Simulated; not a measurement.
# Ge (P6_3mc): notebook

One crystal, Ge, is run at these levels: LDA; tasks: single point, equation of state.

All numbers are computed with an electronic-structure code; they aren't measurements. Logs are shortened: lines on timing, memory, paths and dates and some standing lists are left out, and cuts for length are marked.

### 1 The crystal as given

The structure is hexagonal, space group P6_3mc (No. 186). The conventional cell has a = 4.050 Å, b = 4.050 Å, c = 10.993 Å, α = 90.00°, β = 90.00°, γ = 120.00°. Ge (site symmetry 3m) has 3 Ge at 2.44 Å as nearest neighbours. Ge (site symmetry 3m) has 3 Ge at 2.44 Å as nearest neighbours.

This isn't the form of Ge at room conditions, which is diamond.

### 2 Single point, LDA, 36.71 Å³/atom (volume scaled by 0.94)

input.yaml

```yaml
crystal:
  lattice:
    - [3.9677200192, 0.0, 0.0]
    - [-1.9838600096, 3.4361463317, 0.0]
    - [0.0, 0.0, 10.7689417645]
  atoms:
    - { symbol: Ge, position: [0.6666666667, 0.3333333333, 0.414848] }
    - { symbol: Ge, position: [0.3333333333, 0.6666666667, 0.914848] }
    - { symbol: Ge, position: [0.0, 0.0, 0.477452] }
    - { symbol: Ge, position: [0.0, 0.0, 0.977452] }
kpoints:
  mp_grid: { grid: [8, 8, 3] }
scf:
  occupations: { method: fermi_dirac, width: 0.05 }
hamiltonian:
  xc: lda
  pseudopotentials: { kind: all_electron, lapw: { basis_error: 0.002 } }
output:
  forces: true
  stress: true
  eigenvalues: true
```

Potentials or basis: all-electron LAPW, scalar-relativistic.

Run with:

```sh
dft run input.yaml --threads 2 --pin off --max-ram 8192MiB --backend cpu --events-out ev --progress --plain --runs-dir out
```

Output:

```text
Warning: RAYON_NUM_THREADS=2 ignored (pool sized by the plan → 2); use --threads N
LAPW: plane waves up to 9.049 Å⁻¹, error target 2.0e-3 eV per atom; small_component_spin mean_spin; Ge in spheres of 1.194 Å, 22 of its electrons in bands, Dirac shells [] (how accurate: hamiltonian.pseudopotentials.lapw.basis_error, Limitations)
Engine: dft, aarch64-unknown-linux-gnu
Pseudopotentials: kind: all_electron
Pseudopotential: Ge, LAPW, valence charge 22, lapw/all_electron/scalar/gaussian/Ge, Koelling and Harmon's equation, gaussian nucleus
Functional definition: SPW92
  exchange = slater_x
  correlation = pw_c
Crystal: 4 atoms, lattice volume = 146.820 Å³
Basis set: ecut = 311.9666251989548 eV, 1855 PW (Γ), exchange–correlation at level 2
Bands: 53, of which v1, the nominal top of the filled ones, is band 44 counted from 1 (43 counted from 0)
Symmetry: 12 space group operations
Space group: P63mc (ITA 186), of the structure as read, at distance tolerance 5.3e-5 Å
k-points: 20 of 192 (time reversal used)
Non-local potential: Ge, projectors of the file, none
Initial density: superposition of atomic densities (chi_scale 0.1, normalization cell)
Initial wavefunctions: plane waves of lowest kinetic energy (no species holds an atomic orbital)
Functional: x = slater, c = lda
iter 1 solved again at ethr=1.20e-3 eV; its pass at ethr=1.00e-1 eV (dr2=1.06e0 eV) is discarded
SCF iter   1: F=—  HF=-228146.673780 eV  |F-HF|=—  |Δ(HF+E_count)|=         —  Δρ=2.28e-2  dr2=1.06e0  ethr=1.20e-3  ⟨swp⟩=2.1  Hψ=6735  notcnv=0
preconditioner: auto → Resta (q_TF=auto, 2.505 Å⁻¹)  ε∞=2.0  [insulator: Δε(μ)=0.671 eV  Ē_g=23.128 eV  σ=0.050 eV  W_gap=1.00  n_scr=38 (ndim 8)  ℏωp=22.9 eV  f_vac=0.368  D(μ)=0.01/eV (n_scr^D=0)  ε∞_Penn≈2.0]
SCF iter   2: F=—  HF=-228146.360495 eV  |F-HF|=—  |Δ(HF+E_count)|=   3.13e-1  Δρ=1.17e-2  dr2=3.00e-1  ethr=1.20e-3  ⟨swp⟩=2.2  Hψ=3144  notcnv=0
iter 3 solved again at ethr=1.93e-6 eV; its pass at ethr=3.41e-4 eV (dr2=1.70e-3 eV) is discarded
SCF iter   3: F=—  HF=-228146.276263 eV  |F-HF|=—  |Δ(HF+E_count)|=   8.42e-2  Δρ=1.13e-3  dr2=1.70e-3  ethr=1.93e-6  ⟨swp⟩=2.5  Hψ=5455  notcnv=0
SCF iter   4: F=—  HF=-228146.252731 eV  |F-HF|=—  |Δ(HF+E_count)|=         —  Δρ=6.76e-4  dr2=1.02e-3  ethr=1.93e-6  ⟨swp⟩=3.0  Hψ=3332  notcnv=0
the basis was enlarged: its passes take 111.1 KiB over the memory plan, 2 of 2 planned eigensolver slots
SCF iter   5: F=—  HF=-228146.253032 eV  |F-HF|=—  |Δ(HF+E_count)|=   3.01e-4  Δρ=1.11e-4  dr2=4.38e-5  ethr=1.16e-6  ⟨swp⟩=3.0  Hψ=2996  notcnv=0
SCF iter   6: F=—  HF=-228146.253049 eV  |F-HF|=—  |Δ(HF+E_count)|=   1.70e-5  Δρ=3.58e-5  dr2=3.74e-6  ethr=4.98e-8  ⟨swp⟩=3.0  Hψ=3059  notcnv=0
SCF iter   7: F=—  HF=-228146.253054 eV  |F-HF|=—  |Δ(HF+E_count)|=   4.98e-6  Δρ=1.40e-5  dr2=5.74e-7  ethr=4.25e-9  ⟨swp⟩=3.0  Hψ=3095  notcnv=0
SCF iter   8: F=—  HF=-228146.253053 eV  |F-HF|=—  |Δ(HF+E_count)|=   9.03e-7  Δρ=5.85e-6  dr2=9.77e-8  ethr=6.53e-10  ⟨swp⟩=2.4  Hψ=2983  notcnv=0
SCF iter   9: F=-228146.253053 eV  HF=-228146.253053 eV  |F-HF|=7.54e-9  |Δ(HF+E_count)|=   1.59e-8  Δρ=1.75e-6  dr2=6.39e-9  ethr=1.11e-10  ⟨swp⟩=3.0  Hψ=3005  notcnv=0
SCF 1 converged in 9 iterations: F = -228146.253053 eV  dr2 = 6.39e-9
SCF converged after 9 iterations
Free energy (F): -228146.253053 eV
Harris-Foulkes:  -228146.253053 eV  (|F-HF|=7.54e-9)
Internal energy: -228146.252893 eV  (E = F + TS)
E sigma→0 (E₀):  -228146.252973 eV
Entropy (-TS):   -0.000160 eV (-0.040 meV/atom)
Fermi energy:    3.940145 eV
--- Per-component energies (eV) ---
  E_band       = -4657.806555
  E_kinetic    = 232841.162138
  E_xc         = -8354.792606
  E_electrostatic = -452632.622425  (all electrons and nuclei)
  E_smearing   = -0.000160  (= −TS)
  E_closure    = 0.000000  (closes the sum)
  E_atoms      = -228127.887022  (free atoms, spherical and without spin; not in F)
  Σ components = -228146.253053   (vs F -228146.253053, Δ=0.00e0)
  Basis errors (estimates in eV, not in F): energy 9.3e-4 per atom: plane waves 8.6e-4 (5.3e-4 summed), levels above the bands 1.3e-54, relativity 5.0e-9, radial functions 6.7e-5, core shells 4.3e-10; eigenvalues (radial functions only) 8.4e-7; not estimated: angular momenta, meshes, grids; target (lapw.basis_error) 2.0e-3; muffin-tin radii Ge 1.194 Å
--- Forces (eV/Å), atoms counted from 1 ---
  atom   1  Ge     0.00000000     0.00000000     0.12163379
  atom   2  Ge    -0.00000000    -0.00000000     0.12163379
  atom   3  Ge    -0.00000000    -0.00000000    -0.12163421
  atom   4  Ge     0.00000000     0.00000000    -0.12163421
  max |Σ_I F_I| component: 8.41e-7 eV/Å
--- Stress (GPa, compression-positive) ---
       -0.751829      -0.000000       0.000000
       -0.000000      -0.751829      -0.000000
        0.000000      -0.000000      -0.913460
  P = ⅓ Tr σ = -0.8057 GPa (-8.057 kbar)
--- Band table (eV; the first three rows and the last of 20) ---
  k-point 0: bands = ["-158.6298", "-158.6298", "-158.6216", "-158.6216", "-106.3341", "-106.3341", "-106.3249", "-106.3249", "-106.2509", "-106.2509", "-106.2509", "-106.2509", "-106.2353", "-106.2353", "-106.2353", "-106.2353", "-20.6805", "-20.6805", "-20.6805", "-20.6805", "-20.6202", "-20.6202", "-20.6201", "-20.6201", "-20.6069", "-20.6067", "-20.5288", "-20.5288", "-20.4125", "-20.4125", "-20.4125", "-20.4125", "-20.3792", "-20.3792", "-20.3792", "-20.3792", "-7.6341", "-7.5977", "0.0777", "0.6315", "3.5286", "3.5286", "3.5410", "3.5410", "4.5566", "4.7264", "5.4164", "7.8865", "7.9155", "7.9155", "7.9500", "7.9500", "10.0884"]
  k-point 1: bands = ["-158.6298", "-158.6298", "-158.6216", "-158.6216", "-106.3341", "-106.3341", "-106.3249", "-106.3249", "-106.2509", "-106.2509", "-106.2509", "-106.2509", "-106.2353", "-106.2353", "-106.2353", "-106.2353", "-20.6805", "-20.6805", "-20.6805", "-20.6805", "-20.6201", "-20.6201", "-20.6201", "-20.6201", "-20.6068", "-20.6068", "-20.5287", "-20.5287", "-20.4125", "-20.4125", "-20.4125", "-20.4125", "-20.3792", "-20.3792", "-20.3792", "-20.3792", "-7.6251", "-7.6069", "0.2004", "0.4748", "3.5317", "3.5317", "3.5379", "3.5379", "4.5686", "4.6289", "5.9741", "7.1143", "7.9239", "7.9239", "7.9411", "7.9411", "10.3887"]
  k-point 2: bands = ["-158.6297", "-158.6297", "-158.6217", "-158.6217", "-106.3341", "-106.3341", "-106.3249", "-106.3249", "-106.2510", "-106.2510", "-106.2505", "-106.2505", "-106.2356", "-106.2356", "-106.2351", "-106.2351", "-20.6884", "-20.6883", "-20.6876", "-20.6876", "-20.6275", "-20.6275", "-20.6100", "-20.6100", "-20.5942", "-20.5942", "-20.5199", "-20.5199", "-20.4304", "-20.4304", "-20.4304", "-20.4304", "-20.3673", "-20.3673", "-20.3619", "-20.3619", "-7.4558", "-7.4199", "0.0208", "0.4002", "1.9946", "2.2404", "3.1744", "3.1957", "5.5414", "5.9009", "5.9671", "7.4853", "7.8970", "8.1280", "8.5631", "8.6026", "10.1845"]
  k-point 19: bands = ["-158.6295", "-158.6295", "-158.6219", "-158.6219", "-106.3342", "-106.3342", "-106.3250", "-106.3250", "-106.2519", "-106.2519", "-106.2465", "-106.2465", "-106.2393", "-106.2393", "-106.2342", "-106.2342", "-20.7329", "-20.7329", "-20.6795", "-20.6795", "-20.6737", "-20.6737", "-20.5704", "-20.5704", "-20.5275", "-20.5275", "-20.4962", "-20.4962", "-20.4891", "-20.4891", "-20.4349", "-20.4349", "-20.4136", "-20.4136", "-20.2838", "-20.2838", "-4.8909", "-4.8828", "-3.9928", "-3.9909", "0.2146", "0.2202", "3.4339", "3.5650", "4.3048", "4.3246", "8.2987", "8.3699", "8.9736", "8.9827", "10.2543", "10.6778", "11.3536"]
```

Wall time 38 s (2 threads of Arm Neoverse V2, shared host); peak memory 0.5 GiB.

Results:

```
Free energy            : -228146.2531 eV
Pressure               : -0.8 GPa
Largest force          : 0.122 eV/Å
Band gap on the k mesh : 0.70 eV, indirect (least direct gap 0.71 eV)
```

Caveat: an odd mesh through Γ misses points on the zone boundary, where band edges often lie.

### 3 Single point, LDA, 37.49 Å³/atom (volume scaled by 0.96)

input.yaml, as its differences from that of step 2:

```diff
@@ -2,5 +2,5 @@
   lattice:
-    - [3.9677200192, 0.0, 0.0]
-    - [-1.9838600096, 3.4361463317, 0.0]
-    - [0.0, 0.0, 10.7689417645]
+    - [3.9956626301, 0.0, 0.0]
+    - [-1.997831315, 3.4603453426, 0.0]
+    - [0.0, 0.0, 10.8447818813]
   atoms:
```

Potentials or basis: all-electron LAPW, scalar-relativistic.

Run with:

```sh
dft run input.yaml --threads 2 --pin off --max-ram 8192MiB --backend cpu --events-out ev --progress --plain --runs-dir out
```

Run time: 38 s. Hardware: 2 threads of Arm Neoverse V2, shared host; peak memory 0.5 GiB.

Results (log left out):

```
Free energy            : -228146.2309 eV
Pressure               : -1.4 GPa
Largest force          : 0.177 eV/Å
Band gap on the k mesh : 0.69 eV, indirect (least direct gap 0.70 eV)
```

Caveat: an odd mesh through Γ misses points on the zone boundary, where band edges often lie.

### 4 Single point, LDA, 38.27 Å³/atom (volume scaled by 0.98)

input.yaml, as its differences from that of step 3:

```diff
@@ -2,5 +2,5 @@
   lattice:
-    - [3.9956626301, 0.0, 0.0]
-    - [-1.997831315, 3.4603453426, 0.0]
-    - [0.0, 0.0, 10.8447818813]
+    - [4.0232197949, 0.0, 0.0]
+    - [-2.0116098974, 3.4842105474, 0.0]
+    - [0.0, 0.0, 10.919575844]
   atoms:
```

Run with:

```sh
dft run input.yaml --threads 2 --pin off --max-ram 8192MiB --backend cpu --events-out ev --progress --plain --runs-dir out
```

It took 35 s on 2 threads of Arm Neoverse V2, shared host; peak memory 0.49 GiB.

The run converged. Its results:

* Free energy: -228146.1972 eV
* Pressure: -2.0 GPa
* Largest force: 0.228 eV/Å
* Band gap on the k mesh: 0.68 eV, indirect (least direct gap 0.69 eV)

Caveat: an odd mesh through Γ misses points on the zone boundary, where band edges often lie.

### 5 Single point, LDA, 39.05 Å³/atom

input.yaml, as its differences from that of step 4:

```diff
@@ -2,5 +2,5 @@
   lattice:
-    - [4.0232197949, 0.0, 0.0]
-    - [-2.0116098974, 3.4842105474, 0.0]
-    - [0.0, 0.0, 10.919575844]
+    - [4.0504045371, 0.0, 0.0]
+    - [-2.0252022685, 3.5077532247, 0.0]
+    - [0.0, 0.0, 10.993359]
   atoms:
```

Run with:

```sh
dft run input.yaml --threads 2 --pin off --max-ram 8192MiB --backend cpu --events-out ev --progress --plain --runs-dir out
```

Wall time 36 s (2 threads of Arm Neoverse V2, shared host); peak memory 0.49 GiB.

Results (log left out):

| Quantity | Value |
| --- | --- |
| Free energy | -228146.1529 eV |
| Pressure | -2.5 GPa |
| Largest force | 0.274 eV/Å |
| Band gap on the k mesh | 0.56 eV, indirect (least direct gap 0.68 eV) |

Caveat: an odd mesh through Γ misses points on the zone boundary, where band edges often lie.

### 6 Single point, LDA, 39.83 Å³/atom (volume scaled by 1.02)

input.yaml, as its differences from that of step 5:

```diff
@@ -2,5 +2,5 @@
   lattice:
-    - [4.0504045371, 0.0, 0.0]
-    - [-2.0252022685, 3.5077532247, 0.0]
-    - [0.0, 0.0, 10.993359]
+    - [4.07722919, 0.0, 0.0]
+    - [-2.0386145949, 3.5309840555, 0.0]
+    - [0.0, 0.0, 11.0661648237]
   atoms:
```

Potentials or basis: all-electron LAPW, scalar-relativistic.

Run with:

```sh
dft run input.yaml --threads 2 --pin off --max-ram 8192MiB --backend cpu --events-out ev --progress --plain --runs-dir out
```

Wall time 36 s (2 threads of Arm Neoverse V2, shared host); peak memory 0.49 GiB.

The run converged. Its results:

- Free energy: -228146.0996 eV
- Pressure: -2.9 GPa
- Largest force: 0.316 eV/Å
- Band gap on the k mesh: 0.44 eV, indirect (least direct gap 0.58 eV)

Caveat: an odd mesh through Γ misses points on the zone boundary, where band edges often lie.

### 7 Single point, LDA, 40.61 Å³/atom (volume scaled by 1.04)

input.yaml, as its differences from that of step 6:

```diff
@@ -2,5 +2,5 @@
   lattice:
-    - [4.07722919, 0.0, 0.0]
-    - [-2.0386145949, 3.5309840555, 0.0]
-    - [0.0, 0.0, 11.0661648237]
+    - [4.103705446, 0.0, 0.0]
+    - [-2.051852723, 3.5539131659, 0.0]
+    - [0.0, 0.0, 11.1380250504]
   atoms:
```

Run with:

```sh
dft run input.yaml --threads 2 --pin off --max-ram 8192MiB --backend cpu --events-out ev --progress --plain --runs-dir out
```

Run time: 35 s. Hardware: 2 threads of Arm Neoverse V2, shared host; peak memory 0.48 GiB.

Results (log left out):

```
Free energy            : -228146.0383 eV
Pressure               : -3.3 GPa
Largest force          : 0.356 eV/Å
Band gap on the k mesh : 0.34 eV, indirect (least direct gap 0.50 eV)
```

Caveat: an odd mesh through Γ misses points on the zone boundary, where band edges often lie.

### 8 Single point, LDA, 41.39 Å³/atom (volume scaled by 1.06)

input.yaml, as its differences from that of step 7:

```diff
@@ -2,5 +2,5 @@
   lattice:
-    - [4.103705446, 0.0, 0.0]
-    - [-2.051852723, 3.5539131659, 0.0]
-    - [0.0, 0.0, 11.1380250504]
+    - [4.129844402, 0.0, 0.0]
+    - [-2.064922201, 3.5765501658, 0.0]
+    - [0.0, 0.0, 11.2089697979]
   atoms:
```

Run with:

```sh
dft run input.yaml --threads 2 --pin off --max-ram 8192MiB --backend cpu --events-out ev --progress --plain --runs-dir out
```

Run time: 35 s. Hardware: 2 threads of Arm Neoverse V2, shared host; peak memory 0.48 GiB.

It converged, with:

* Free energy: -228145.9702 eV
* Pressure: -3.6 GPa
* Largest force: 0.395 eV/Å
* Band gap on the k mesh: 0.25 eV, indirect (least direct gap 0.42 eV)

Caveat: an odd mesh through Γ misses points on the zone boundary, where band edges often lie.

### 9 Equation of state, LDA

Potentials or basis: all-electron LAPW, scalar-relativistic.

This step only gathers the single runs of the series.

What came out:

- Equilibrium volume: 35.86 Å³/atom (rough: see the caveat)
- Bulk modulus at fixed shape and positions: 36 GPa (rough)

Energy against volume, from the lowest point:
```
volume (Å³/atom)  energy (meV/atom)
          36.705               0.00
          37.486               5.55
          38.267              13.97
          39.048              25.04
          39.829              38.37
          40.610              53.68
          41.391              70.71
```

Caveat: the minimum lies near or beyond the end of the volumes run; the cell was scaled at fixed shape and fractional positions, which overstates the stiffness of a crystal with free parameters, most of all of layers and chains.
